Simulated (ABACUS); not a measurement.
Runs of ABACUS 3.10.1 on C. It takes space group Fd-3m (No. 227, cubic). Conventional cell: a = 3.567 Å, b = 3.567 Å, c = 3.567 Å, α = 90.00°, β = 90.00°, γ = 90.00°. Around C (site symmetry -43m) lie 4 C at 1.54 Å. This isn't the form of C at room conditions, which is graphite.

```tsv
task	level	potentials or basis	cell	k mesh	cutoff (eV)	SCF threshold on the density	eigensolver	symmetry key	orbital files	threshold of the eigensolver	mesh quality	gap on the mesh (eV)	pressure (GPa)	V0 of scaled cells (Å³/atom)	B0 (GPa)
equation of state	BP86	PseudoDojo NC SR 0.4.1 PBE standard, plane waves	as given	10 × 10 × 10	1116	1e-08	dav	1	-	-	not flagged	-	-	5.75	425
single point	PBE	PseudoDojo NC SR 0.4.1 PBE standard, DZP LCAO (the cutoffs set its grid)	as given	13 × 13 × 13	1361	1e-07	genelpa	1	C C_confined-atom_6au_2s2p1d.orb	-	not flagged	4.21	5.6	-	-
single point	PBE	PseudoDojo NC SR 0.4.1 PBE standard, DZP LCAO (the cutoffs set its grid)	atoms moved at random, drawn with an rms of 0.05 Å	13 × 13 × 13	1361	1e-07	genelpa	1	C C_confined-atom_6au_2s2p1d.orb	-	not flagged	3.29	6.3	-	-
single point	WC	GBRV ultrasoft 1.5 PBEsol, plane waves	as given	10 × 10 × 10	544	1e-08	dav	1	-	-	not flagged	4.09	-4.3	-	-
single point	TASK	SG15 ONCV 1.2 PBE, plane waves	as given	8 × 8 × 8	1293	1e-08	dav	1	-	-	not flagged	3.80	297.0	-	-
equation of state	PBE	PseudoDojo NC SR 0.4.1 PBE standard, DZP LCAO (the cutoffs set its grid)	as given	13 × 13 × 13	1361	1e-07	genelpa	1	C C_confined-atom_6au_2s2p1d.orb	-	not flagged	-	-	5.75	(b)
single point	BP86	PseudoDojo NC SR 0.4.1 PBE standard, plane waves	as given	10 × 10 × 10	1116	1e-08	dav	1	-	-	not flagged	4.28	5.3	-	-
equation of state	WC	GBRV ultrasoft 1.5 PBEsol, plane waves	as given	10 × 10 × 10	544	1e-08	dav	1	-	-	not flagged	-	-	(a)	449
```

Alike in all rows: no spin polarisation; smearing fermi-dirac 0.05 eV.

**Question.** Fill in the values left out.

**Answer.** (a) 5.62; (b) 416.

Caveats: the potentials were made for another functional, which shifts forces and pressure (some runs); the atomic orbitals were generated for these runs and aren't a published set (some runs); the basis of atomic orbitals isn't converged, which shifts pressures, moduli and gaps (some runs); an odd mesh through Γ misses points on the zone boundary, where band edges often lie (some runs); the pressure on the cell as given is tens of GPa (some runs).

Wall-clock times with 2 atoms in the input, where recorded: WC band structure, 1.3 s; BP86 band structure, 2 s; WC equation of state, 3 s; PBE single point (2 runs), 3.2 to 12 s each; TASK band structure, 9.1 s; PBE equation of state, 24 s. They ran on 4 MPI ranks of various AMD EPYC and Intel Xeon processors. Launch command of the longest: `OMP_NUM_THREADS=1 mpirun -np 4 abacus > log`. This isn't a like-for-like benchmark. The hosts were shared with other jobs, which can slow a run.
